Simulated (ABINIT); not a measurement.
# TlBr (Pm-3m) in ABINIT: notebook

Runs on TlBr. Level: LDA. Tasks: band structure, equation of state.

Everything below comes from runs of ABINIT 10.8.3 (patched build). Logs are shortened: lines on timing, memory, paths and dates and some standing lists are left out, and cuts for length are marked. The log counts tension as positive stress, the text compression.

## (1) The structure

Symmetry: Pm-3m, No. 221, cubic system. Conventional cell: a = 3.980 Å, b = 3.980 Å, c = 3.980 Å, α = 90.00°, β = 90.00°, γ = 90.00°. Around Tl (site symmetry m-3m) lie 8 Br at 3.45 Å. Br (site symmetry m-3m) has 8 Tl at 3.45 Å as nearest neighbours.

## (2) Band structure, LDA

File run.abi:

```
ndtset 2

pp_dirpath "./"
pseudos "Tl.upf, Br.upf"

acell 7.521109976 7.521109976 7.521109976
rprim
     1.0000000000     0.0000000000     0.0000000000
     0.0000000000     1.0000000000     0.0000000000
     0.0000000000     0.0000000000     1.0000000000
ntypat 2
znucl 81 35
natom 2
typat 1 2
xcart
     0.0000000000     0.0000000000     0.0000000000
     1.9900000000     1.9900000000     1.9900000000 Angstrom

ecut 31.0

ixc 7

occopt 3
tsmear 0.05 eV

nstep 100

iomode 3
prtwf 0
prteig 0
prtebands 0
prtden1 1

kptopt1 1
ngkpt1 7 7 7
nshiftk1 1
shiftk1 0.0 0.0 0.0
nband1 14
tolvrs1 1.0e-10

iscf2 -2
getden2 1
nband2 20
nbdbuf2 4
tolwfr2 1.0e-11
kptopt2 -5
ndivsm2 5
prteig2 1
prtvol2 -3
kptbounds2
     0.0000000000     0.0000000000     0.0000000000
     0.0000000000     0.5000000000     0.0000000000
     0.5000000000     0.5000000000     0.0000000000
     0.0000000000     0.0000000000     0.0000000000
     0.5000000000     0.5000000000     0.5000000000
     0.0000000000     0.5000000000     0.0000000000
```

Potentials or basis: PseudoDojo NC SR LDA v0.4.1 standard.

On the command line:

```
> abinit run.abi > log 2>&1
```

run.abo:

```text
.Version 10.8.3 of ABINIT
 DATASET    1 : space group Pm -3 m (#221); Bravais cP (primitive cubic)
================================================================================
 Values of the parameters that define the memory need for DATASET  1.
     intxc =       0    ionmov =       0      iscf =       7    lmnmax =       6
     lnmax =       6     mgfft =      40  mpssoang =       3    mqgrid =    3001
     natom =       2  nloc_mem =       1    nspden =       1   nspinor =       1
    nsppol =       1      nsym =      48    n1xccc =    2501    ntypat =       2
    occopt =       3   xclevel =       1
       mpw =        3531          nfft =       64000          nkpt =          20
================================================================================
================================================================================

 DATASET    2 : space group Pm -3 m (#221); Bravais cP (primitive cubic)
================================================================================
 Values of the parameters that define the memory need for DATASET  2.
     intxc =       0    ionmov =       0      iscf =      -2    lmnmax =       6
     lnmax =       6     mgfft =      40  mpssoang =       3    mqgrid =    3001
     natom =       2  nloc_mem =       1    nspden =       1   nspinor =       1
    nsppol =       1      nsym =      48    n1xccc =    2501    ntypat =       2
    occopt =       3   xclevel =       1
       mpw =        3536          nfft =       64000          nkpt =          34
================================================================================
================================================================================

--------------------------------------------------------------------------------
------------- Echo of variables that govern the present computation ------------
--------------------------------------------------------------------------------
 -outvars: echo values of preprocessed input variables --------
            acell      7.5211099760E+00  7.5211099760E+00  7.5211099760E+00 Bohr
              amu      2.04383300E+02  7.99040000E+01
             ecut      3.10000000E+01 Hartree
           getden1          0
           getden2          1
             iscf1          7
             iscf2         -2
              ixc           7
           jdtset        1    2
           kptopt1          1
           kptopt2         -5
         kptrlatt        7    0    0      0    7    0      0    0    7
          kptrlen1     5.26477698E+01
          kptrlen2     3.00000000E+01
            natom           2
            nband1         14
            nband2         20
           nbdbuf1          0
           nbdbuf2          4
           ndtset           2
           ndivsm1          0
           ndivsm2          5
            ngfft          40      40      40
             nkpt1         20
             nkpt2         34
            nstep         100
             nsym          48
           ntypat           2
           occopt           3
        prtebands           0
           prteig1          0
           prteig2          1
           prtvol1          0
           prtvol2         -3
            prtwf           0
           shiftk1     0.00000000E+00  0.00000000E+00  0.00000000E+00
           shiftk2     5.00000000E-01  5.00000000E-01  5.00000000E-01
          spgroup         221
           tolvrs1     1.00000000E-10
           tolvrs2     0.00000000E+00
           tolwfr1     0.00000000E+00
           tolwfr2     1.00000000E-11
           tsmear      1.83746611E-03 Hartree
            typat      1  2
           xangst      0.0000000000E+00  0.0000000000E+00  0.0000000000E+00
                       1.9899999986E+00  1.9899999986E+00  1.9899999986E+00
            xcart      0.0000000000E+00  0.0000000000E+00  0.0000000000E+00
                       3.7605549880E+00  3.7605549880E+00  3.7605549880E+00
             xred      0.0000000000E+00  0.0000000000E+00  0.0000000000E+00
                       5.0000000000E-01  5.0000000000E-01  5.0000000000E-01
            znucl       81.00000   35.00000

[... 191 lines left out ...]
         ecut(hartree)=     31.000   => boxcut(ratio)=   2.12194
--------------------------------------------------------------------------------

================================================================================
 Non-SCF case, kpt    1 (  0.00000  0.00000  0.00000), residuals and eigenvalues=
  9.63E-12  1.86E-12  9.18E-12  2.00E-12  4.75E-12  2.09E-12  8.28E-12  5.32E-12
  2.90E-12  2.55E-12  2.42E-12  1.63E-12  3.51E-12  2.51E-12  8.93E-12  5.36E-12
  2.18E-09  1.20E-07  4.37E-07  3.86E-05
 -4.3439E-01 -2.9678E-01 -2.9678E-01 -2.9019E-01 -2.9019E-01 -2.9019E-01
 -1.0486E-01  2.4367E-02  2.4367E-02  2.4367E-02  3.2451E-01  3.2451E-01
  3.3182E-01  3.3182E-01  3.3182E-01  4.7404E-01  5.6620E-01  5.6620E-01
  5.6620E-01  6.2921E-01
 Non-SCF case, kpt    2 (  0.00000  0.10000  0.00000), residuals and eigenvalues=
  5.58E-12  9.01E-12  9.42E-12  4.48E-12  3.17E-12  5.72E-12  5.09E-12  3.40E-12
  1.66E-12  7.66E-12  5.83E-12  5.47E-12  6.66E-12  7.63E-12  6.15E-12  3.57E-12
  2.15E-09  7.25E-10  1.02E-09  6.20E-09
 -4.3360E-01 -2.9674E-01 -2.9630E-01 -2.9042E-01 -2.9042E-01 -2.9017E-01
 -1.0787E-01  2.6005E-02  2.6005E-02  2.6010E-02  2.8971E-01  3.2667E-01
[... 244 lines left out ...]
  6.17E-12  4.44E-12  7.57E-12  6.23E-12  3.81E-12  6.04E-12  4.75E-12  4.93E-12
  5.71E-12  2.16E-06  6.59E-06  3.88E-05
 -4.2518E-01 -2.9599E-01 -2.9263E-01 -2.9216E-01 -2.9175E-01 -2.9017E-01
 -1.3250E-01  3.2849E-02  4.0746E-02  6.3985E-02  1.4738E-01  2.6557E-01
  2.8747E-01  3.6996E-01  4.6559E-01  5.2548E-01  5.3361E-01  5.9424E-01
  5.9884E-01  6.1297E-01
 Non-SCF case, kpt   34 (  0.00000  0.50000  0.00000), residuals and eigenvalues=
  5.57E-12  6.36E-12  4.74E-12  8.46E-12  6.79E-12  4.93E-12  2.05E-12  6.64E-12
  6.79E-13  1.24E-12  2.69E-12  3.56E-12  6.59E-12  6.43E-12  4.53E-12  6.76E-12
  1.56E-10  7.91E-06  6.18E-05  8.92E-05
 -4.2560E-01 -2.9637E-01 -2.9249E-01 -2.9249E-01 -2.9199E-01 -2.8998E-01
 -1.3573E-01  4.3419E-02  4.3419E-02  7.1161E-02  1.3273E-01  2.7849E-01
  2.7849E-01  3.6271E-01  4.4724E-01  5.4927E-01  5.7226E-01  6.0711E-01
  6.1249E-01  6.1626E-01

--- !ResultsGS
iteration_state: {dtset: 2, }
comment   : Summary of ground state results
lattice_vectors:
- [  7.5211100,   0.0000000,   0.0000000, ]
- [  0.0000000,   7.5211100,   0.0000000, ]
- [  0.0000000,   0.0000000,   7.5211100, ]
lattice_lengths: [   7.52111,    7.52111,    7.52111, ]
lattice_angles: [ 90.000,  90.000,  90.000, ] # degrees, (23, 13, 12)
lattice_volume:   4.2544734E+02
convergence: {deltae:  0.000E+00, res2:  0.000E+00, residm:  9.971E-12, diffor:  0.000E+00, }
etotal    :  -7.65104207E+01
entropy   :   0.00000000E+00
fermie    :   1.04724335E-01
cartesian_stress_tensor: null
pressure_GPa: null
xred      :
- [  0.0000E+00,   0.0000E+00,   0.0000E+00, Tl]
- [  5.0000E-01,   5.0000E-01,   5.0000E-01, Br]
cartesian_forces: null
force_length_stats: {min: null, max: null, mean: null, }
...

 Integrated electronic density in atomic spheres:
 ------------------------------------------------
 Atom  Sphere_radius  Integrated_density
    1        2.00000          9.38243326
    2        2.00000          4.19308038
================================================================================

 ----iterations are completed or convergence reached----

 Mean square residual over all n,k,spin=   52.167E-13; max=  99.713E-13
 reduced coordinates (array xred) for    2 atoms
       0.000000000000      0.000000000000      0.000000000000
       0.500000000000      0.500000000000      0.500000000000

 cartesian coordinates (angstrom) at end:
    1      0.00000000000000     0.00000000000000     0.00000000000000
    2      1.98999999864717     1.98999999864717     1.98999999864717
 length scales=  7.521109976000  7.521109976000  7.521109976000 bohr
              =  3.979999997294  3.979999997294  3.979999997294 angstroms
 Eigenvalues (hartree) for nkpt=  34  k points:
 kpt#   1, nband= 20, wtk=  1.00000, kpt=  0.0000  0.0000  0.0000 (reduced coord)
  -0.43439   -0.29678   -0.29678   -0.29019   -0.29019   -0.29019   -0.10486    0.02437
   0.02437    0.02437    0.32451    0.32451    0.33182    0.33182    0.33182    0.47404
   0.56620    0.56620    0.56620    0.62921
 kpt#   2, nband= 20, wtk=  1.00000, kpt=  0.0000  0.1000  0.0000 (reduced coord)
  -0.43360   -0.29674   -0.29630   -0.29042   -0.29042   -0.29017   -0.10787    0.02601
   0.02601    0.02601    0.28971    0.32667    0.32667    0.32686    0.35630    0.49662
   0.55775    0.55775    0.56673    0.58186
 kpt#   3, nband= 20, wtk=  1.00000, kpt=  0.0000  0.2000  0.0000 (reduced coord)
  -0.43149   -0.29664   -0.29506   -0.29100   -0.29100   -0.29012   -0.11572    0.03045
   0.03045    0.03194    0.24063    0.31321    0.31321    0.33375    0.39402    0.53213
   0.53934    0.55285    0.55285    0.56815
 kpt#   4, nband= 20, wtk=  1.00000, kpt=  0.0000  0.3000  0.0000 (reduced coord)
  -0.42877   -0.29651   -0.29358   -0.29171   -0.29171   -0.29006   -0.12529    0.03630
   0.03630    0.04359    0.19223    0.29672    0.29672    0.34444    0.44605    0.49045
   0.56167    0.56167    0.57001    0.57616
 kpt#   5, nband= 20, wtk=  1.00000, kpt=  0.0000  0.4000  0.0000 (reduced coord)
[... 105 lines left out ...]
   0.02455    0.02798    0.19783    0.20761    0.29768    0.42044    0.42965    0.46835
   0.56663    0.60693    0.61973    0.63966
 kpt#  32, nband= 20, wtk=  1.00000, kpt=  0.1429  0.5000  0.1429 (reduced coord)
  -0.42395   -0.29489   -0.29302   -0.29144   -0.29116   -0.29069   -0.12282    0.01413
   0.03372    0.04707    0.17603    0.23763    0.30360    0.39033    0.46606    0.49065
   0.50979    0.59411    0.60344    0.62304
 kpt#  33, nband= 20, wtk=  1.00000, kpt=  0.0714  0.5000  0.0714 (reduced coord)
  -0.42518   -0.29599   -0.29263   -0.29216   -0.29175   -0.29017   -0.13250    0.03285
   0.04075    0.06398    0.14738    0.26557    0.28747    0.36996    0.46559    0.52548
   0.53361    0.59424    0.59884    0.61297
 kpt#  34, nband= 20, wtk=  1.00000, kpt=  0.0000  0.5000  0.0000 (reduced coord)
  -0.42560   -0.29637   -0.29249   -0.29249   -0.29199   -0.28998   -0.13573    0.04342
   0.04342    0.07116    0.13273    0.27849    0.27849    0.36271    0.44724    0.54927
   0.57226    0.60711    0.61249    0.61626

== END DATASET(S) ==============================================================
================================================================================

 -outvars: echo values of variables after computation  --------
            acell      7.5211099760E+00  7.5211099760E+00  7.5211099760E+00 Bohr
           etotal1    -7.6510420728E+01
            fcart1    -0.0000000000E+00 -0.0000000000E+00 -0.0000000000E+00
                      -0.0000000000E+00 -0.0000000000E+00 -0.0000000000E+00
           strten1     9.4794259801E-05  9.4794259801E-05  9.4794259801E-05
                       0.0000000000E+00  0.0000000000E+00  0.0000000000E+00
           xangst      0.0000000000E+00  0.0000000000E+00  0.0000000000E+00
                       1.9899999986E+00  1.9899999986E+00  1.9899999986E+00
             xred      0.0000000000E+00  0.0000000000E+00  0.0000000000E+00
                       5.0000000000E-01  5.0000000000E-01  5.0000000000E-01
 Calculation completed.
```

Run time: 96 s. Hardware: 1 thread of Intel Xeon at 2.70GHz, shared host; peak memory 0.1 GiB.

Results:

```yaml
Free_energy: -2081.9546 eV
Pressure: -2.8 GPa
Band_gap_along_the_path: 1.68 eV, direct
Valence_electrons_inside_the_program's_atomic_spheres: Tl 9.38; Br 4.19
```

Levels at the corners of the path, in eV from the valence-band top:
| point | band 6 | band 7 | band 8 | band 9 | band 10 | band 11 | band 12 | band 13 | band 14 | band 15 |
| --- | --- | --- | --- | --- | --- | --- | --- | --- | --- | --- |
| Γ | -9.83 | -4.79 | -1.27 | -1.27 | -1.27 | 6.89 | 6.89 | 7.09 | 7.09 | 7.09 |
| X | -9.83 | -5.63 | -0.75 | -0.75 | 0.00 | 1.68 | 5.64 | 5.64 | 7.93 | 10.23 |
| M | -9.78 | -3.87 | -2.95 | -2.95 | -0.67 | 4.75 | 4.75 | 7.24 | 7.55 | 10.24 |
| Γ | -9.83 | -4.79 | -1.27 | -1.27 | -1.27 | 6.89 | 6.89 | 7.09 | 7.09 | 7.09 |
| R | -9.77 | -2.87 | -1.89 | -1.89 | -1.89 | 1.99 | 1.99 | 1.99 | 12.63 | 12.63 |
| X | -9.83 | -5.63 | -0.75 | -0.75 | 0.00 | 1.68 | 5.64 | 5.64 | 7.93 | 10.23 |

Caveat: spin-orbit coupling is left out, which moves the levels of the heavy elements.

## (3) Equation of state, LDA

File run.abi:

```
# Datasets: one volume each
ndtset 7
getwfk -1
scalecart1 3*0.9795861087
scalecart2 3*0.9864848297
scalecart3 3*0.9932883884
scalecart4 3*1.0000000000
scalecart5 3*1.0066227096
scalecart6 3*1.0131594038
scalecart7 3*1.0196128224

# Pseudopotentials
pp_dirpath "./"
pseudos "Tl.LDA_PW-JTH.xml, Br.LDA_PW-JTH.xml"

# Structure
acell 3*1.0 Angstrom
rprim
     3.9800000000     0.0000000000     0.0000000000
     0.0000000000     3.9800000000     0.0000000000
     0.0000000000     0.0000000000     3.9800000000
ntypat 2
znucl 81 35
natom 2
typat 1 2
xred
     0.0000000000     0.0000000000     0.0000000000
     0.5000000000     0.5000000000     0.5000000000

# Plane-wave basis
ecut 625.861884 eV
pawecutdg 45.0

# k points
kptopt 1
ngkpt 7 7 7
nshiftk 1
shiftk 0.0 0.0 0.0

# Exchange and correlation
ixc 7

# Bands and occupations
nband 14
occopt 3
tsmear 0.05 eV

# SCF cycle
nstep 100
tolvrs 1.0e-9

# Output
iomode 3
prtwf 1
prtden 0
prteig 0
prtebands 0
enunit 1
```

Potentials or basis: JTH PAW LDA v2.0.

On the command line:

```
> abinit run.abi > log 2>&1
```

It took 2.5 min on 1 thread of Intel Xeon at 2.70GHz, shared host; peak memory 0.15 GiB.

The run converged. Its results:

- Equilibrium volume: 28.26 Å³/atom (rough: see the caveat)
- Bulk modulus: 34 GPa (rough)

Energy against volume, from the lowest point:
| volume (Å³/atom) | energy (meV/atom) |
| --- | --- |
| 29.631 | 0.00 |
| 30.262 | 6.61 |
| 30.892 | 15.10 |
| 31.522 | 25.27 |
| 32.153 | 36.86 |
| 32.783 | 49.68 |
| 33.414 | 63.58 |

Caveat: pressures at fixed basis lie under the slope of the energies; the minimum lies near or beyond the end of the volumes run.
